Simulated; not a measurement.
# How much do the gradients of Cs2LiIrC6N6 depend on the method?

Cell: a structure deposited in the COD whose atoms were relaxed with PBE, the cell held.

Space group Fm-3m (No. 225); a = 10.7200 Å.

| site | Wyckoff | site symmetry | x | y | z |
| --- | --- | --- | --- | --- | --- |
| Cs | 8c | -43m | 0.2500 | 0.2500 | 0.2500 |
| Li | 4b | m-3m | 0.5000 | 0.5000 | 0.5000 |
| Ir | 4a | m-3m | 0.0000 | 0.0000 | 0.0000 |
| C | 24e | 4m.m | 0.5000 | 0.5000 | 0.1875 |
| N | 24e | 4m.m | 0.5000 | 0.5000 | 0.2966 |

One atom of each set is listed; the run and its k-mesh use a cell of 16 atoms with edges of 7.58, 7.58, 7.58 Å.

First run. The numbers come from a DFT calculation (PBE, plane waves and PAW, scalar-relativistic, 420 eV cutoff, Γ-centred 6×6×6 k-points, Fermi–Dirac smearing 0.05 eV).

| site | V_zz (10²¹ V/m²) | η |
| --- | --- | --- |
| C | -4.79 | 0.00 |
| N | -7.61 | 0.00 |

Second run. The same atoms and settings, except that the functional is r2SCAN and the cutoff is 500 eV.

Question: Given the first result, estimate the second.

Answer: 

| site | V_zz | η | change of V_zz |
| --- | --- | --- | --- |
| C | -5.18 | 0.00 | -0.39 |
| N | -7.89 | 0.00 | -0.28 |

The largest change of V_zz is on C, from -4.79 to -5.18. In per cent, |V_zz| changes by +8 on C, +4 on N (all sites that start above 0.5). Sites without a gradient aren't listed.

Without spin–orbit coupling the gradients at and beside Ir can be off by some per cent, at some sites by more. The database entry as given showed forces above 3 eV/Å or a pressure above 30 GPa, though relaxing it moves no atom far.
For the second run: The largest force is 0.9 eV/Å, so the atoms aren't at the calculated equilibrium and relaxing them would move these values.

Timing: of two timed runs behind this (inputs of 16 atoms), the shorter took 31 s of wall time and the longer 46 s, on one thread of Intel Xeon 6975P-C (Granite Rapids). Launch command: `dft run input.yaml --threads 1 --pin off --max-ram 2560MiB --backend cpu --events-out ev --progress --plain --runs-dir out`. The hosts were shared with other jobs. The program was a development build.
